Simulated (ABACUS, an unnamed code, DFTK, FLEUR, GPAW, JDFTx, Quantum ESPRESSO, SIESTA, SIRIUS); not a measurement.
CrBr2: programs and potentials compared

```
Br Cr
1.0
     3.74467   -1.83106    0.00000
     3.74467    1.83106    0.00000
    -0.72685    0.00000    6.46595
Br Cr
2 1
Direct
  0.35423 0.35423 0.76677
  0.64577 0.64577 0.23323
  0.00000 0.00000 0.00000
```

The cell is a database's computed one, not the measured one.

Alike in all runs: task single point; functional PBEsol; k mesh 8 × 8 × 4; occupations fermi-dirac, width 0.05 eV; collinear spin, ferromagnetic start; no spin-orbit coupling. Pressure is positive in compression and, in plane waves, holds the error of the finite cutoff.

```csv
program and potentials,plane-wave cutoff (eV),notes,band gap (eV),pressure (GPa),net moment per atom (μB),largest force (eV/Å)
"SIRIUS, PseudoDojo 0.4.1 PBEsol standard (scalar relativistic)",1280,9.33 valence electrons an atom on average,0.40,-2.29,1.33,0.379
"DFTK, PseudoDojo SR PBEsol 0.4.1 standard (PBEsol)",1279,9.33 valence electrons an atom on average,0.40,-2.29,1.33,0.379
"JDFTx, PseudoDojo-SR-PBEsol-0.4.1-standard with smoothed tails",1279,9.33 valence electrons an atom on average,0.40,-2.29,1.33,0.379
"FLEUR, all-electron, FLAPW",-,-,0.41,-,1.33,0.399
"unnamed code, all-electron LAPW, scalar-relativistic",-,-,0.43,-2.36,1.33,0.396
"SIRIUS, all-electron FP-LAPW, apw+lo standard",-,-,0.42,-,1.33,0.480
"ABACUS, PseudoDojo NC SR 0.4.1 PBEsol standard, plane waves",1293,9.33 valence electrons an atom on average,0.40,-2.29,1.33,0.377
"Quantum ESPRESSO, GBRV 1.5 PBEsol",612,9.33 valence electrons an atom on average,0.39,-2.33,1.33,0.382
"GPAW, PAW data sets generated for this functional",600,6.67 valence electrons an atom on average,0.36,-2.25,1.33,0.345
"SIESTA, files PseudoDojo sr-pbesol-0.4.1-standard, DZP (energy shift 0.003 Ry; two zetas on semicore shells)",-,atomic basis; 9.33 valence electrons an atom on average,0.36,-2.14,1.33,0.240
```

Force on atom 2 (Br), eV/Å:

```tsv
program and potentials	x	y	z
SIRIUS, PseudoDojo 0.4.1 PBEsol standard (scalar relativistic)	-0.106	0.000	-0.364
DFTK, PseudoDojo SR PBEsol 0.4.1 standard (PBEsol)	-0.106	0.000	-0.364
JDFTx, PseudoDojo-SR-PBEsol-0.4.1-standard with smoothed tails	-0.106	0.000	-0.364
FLEUR, all-electron, FLAPW	-0.117	0.000	-0.382
unnamed code, all-electron LAPW, scalar-relativistic	-0.114	0.000	-0.379
SIRIUS, all-electron FP-LAPW, apw+lo standard	-0.182	0.000	-0.444
ABACUS, PseudoDojo NC SR 0.4.1 PBEsol standard, plane waves	-0.106	0.000	-0.362
Quantum ESPRESSO, GBRV 1.5 PBEsol	-0.106	0.000	-0.367
GPAW, PAW data sets generated for this functional	-0.090	0.000	-0.333
SIESTA, files PseudoDojo sr-pbesol-0.4.1-standard, DZP (energy shift 0.003 Ry; two zetas on semicore shells)	-0.033	0.000	-0.237
```

The band gap spans 0.36 (SIESTA, files PseudoDojo sr-pbesol-0.4.1-standard, DZP (energy shift 0.003 Ry; two zetas on semicore shells)) to 0.43 eV (unnamed code, all-electron LAPW, scalar-relativistic), with all-electron results at 0.41 to 0.43. The pressure spans -2.36 (unnamed code, all-electron LAPW, scalar-relativistic) to -2.14 GPa (SIESTA, files PseudoDojo sr-pbesol-0.4.1-standard, DZP (energy shift 0.003 Ry; two zetas on semicore shells)), with all-electron results at -2.36. All agree on the net moment per atom. The state is the one that the start led to, which needn't be the lowest. Spin-orbit coupling, left out here, moves the band edges of heavy atoms. The gap is indirect and read on the mesh alone. Rows in atomic bases carry the error of their basis and grid, which can be large.

The functional is the same throughout but for its coding, so the spread measures potentials, basis and numerics; runs on potential files found faulty are left out.

Time and hardware: PBEsol single point in the unnamed code, 32 s on 4 threads. Time covers all that its run computed. The hosts were shared, and the unnamed code was a development build. The version of Quantum ESPRESSO was 7.5.
